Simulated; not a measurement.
Mg$_{2}$FeH$_{6}$ at several levels of theory

One geometry, relaxed with PBE, and single points on it; plane waves with PAW potentials, scalar-relativistic unless the row names spin-orbit coupling. Collinear spin, which adds to the cost, in r2SCAN (no moment survived); no spin polarisation in PBE, PBEsol. Meshes are on the primitive cell of 9 atoms. Gaps are the least over mesh and band path; pressure is positive in compression. Smearing is Gaussian, 0.02 eV.

```xyz
9
Lattice="0.0000 3.2021 3.2021 3.2021 0.0000 3.2021 3.2021 3.2021 0.0000" Properties=species:S:1:pos:R:3 pbc="T T T"
Mg    1.6010    1.6010    1.6010
Mg    4.8031    4.8031    4.8031
Fe    0.0000    0.0000    0.0000
H     1.5592    3.2021    3.2021
H     3.2021    1.5592    3.2021
H     4.8449    3.2021    3.2021
H     3.2021    4.8449    3.2021
H     3.2021    3.2021    1.5592
H     3.2021    3.2021    4.8449
```

| level | cutoff (eV) | k mesh | gap (eV) | pressure (GPa) | rough cost with bands (core-min) |
| --- | --- | --- | --- | --- | --- |
| PBE | 420 | 8×8×8 | 1.88 | 0.0 | 1.2 |

Task: What do r2SCAN, PBEsol give on the same cell?

Result:
| level | cutoff (eV) | k mesh | gap (eV) | pressure (GPa) | rough cost with bands (core-min) |
| --- | --- | --- | --- | --- | --- |
| r2SCAN | 500 | 8×8×8 | 2.43 | -2.5 | 2.6 |
| PBEsol | 420 | 8×8×8 | 1.76 | -2.6 | 1.3 |

Only parallel moments were tried here.

Hardware for the timed runs behind this: 2 threads of Arm Neoverse V2. The hosts were shared, and the program was a development build.
